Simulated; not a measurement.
## Cr, bcc: geometry optimisation

Theory: DFT, PBE, plane waves (420 eV) with PAW, scalar-relativistic.

k-point mesh 15×15×15, Fermi-Dirac smearing 0.1 eV, no spin polarisation. Cell and atoms relax.

Starting structure:

```
Cr
1.0
    -1.44195    1.44195    1.44195
     1.44195   -1.44195    1.44195
     1.44195    1.44195   -1.44195
Cr
1
Direct
  0.00000 0.00000 0.00000
```

**Question.** What cell does the relaxation end in?

**Answer.** Im-3m with a = 2.849 Å; 11.56 Å³ per atom against 11.99 at the start (-3.6 %).

**Question.** How much energy does the relaxation gain?

**Answer.** 12.2 meV per atom.

Path of the relaxation (the plane waves are chosen anew near the end, which can shift the energy a little):

```csv
step,E − E(final) (meV/atom),V (Å³/atom),P (GPa),max force (eV/Å)
0,12.24,11.993,-8.74,0.000
1,0.01,11.613,-1.20,0.000
2,-0.22,11.555,0.07,0.000
3,-0.22,11.558,0.00,0.000
4,0.00,11.558,0.00,0.000
```

Spin polarisation is off here; a magnetic state may lie lower.

Cost: the PBE relaxation behind this took 7.9 s on one thread (processor not recorded). The program was a development build.
